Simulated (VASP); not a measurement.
## MgCd under changes of volume

One of the cells (26.666 Å³/atom); the others are scaled copies at fixed shape and fractional positions:

```
Cd Mg
1.0
     0.00000    2.98756    2.98756
     2.98756    0.00000    2.98756
     2.98756    2.98756    0.00000
Cd Mg
1 1
Direct
  0.00000 0.00000 0.00000
  0.50000 0.50000 0.50000
```

The cell comes from a database or a generator and needn't be the stable form of this composition.

- Program: VASP 6.6.1
- Functional: PBE
- Potentials or basis: VASP PAW PBE potentials, release 64 (Cd, Mg)
- Cutoff: 520 eV
- k mesh: 8 × 8 × 8
- Occupations: fermi-dirac, width 0.05 eV
- Spin: no spin polarisation

```tsv
volume (Å³/atom)	energy over the lowest point (meV/atom)	pressure (GPa)
24.574	?	?
25.097	2.23	1.0
25.620	0.00	0.3
26.666	1.50	-0.8
27.188	4.83	-1.3
27.711	9.64	-1.7
```

Question: What does the run at 24.574 Å³/atom give?

Answer: Energy over the lowest point 6.77 meV/atom; pressure 1.7 GPa.

Worked out: A Birch-Murnaghan fit of order 3 (a polynomial in V^(-2/3)) to the other rows has its minimum at 25.93 Å³/atom with B0 = V·E''(V) = 29 GPa and B' = 4.4. It gives 6.76 meV/atom at 24.574 Å³/atom, against the run's 6.77, and -dE/dV = 1.8 GPa, against 1.7.

Energies are extrapolated to zero smearing.

Time and hardware: 6 timed runs behind this (PBE equation of state; inputs of 2 atoms) needed 15 s of wall time each, on one MPI rank of Intel Xeon Platinum 8375C (Ice Lake). Launch command: `mpirun -np 1 vasp_std > vasp.out`. The hosts were shared, so the times are rough.
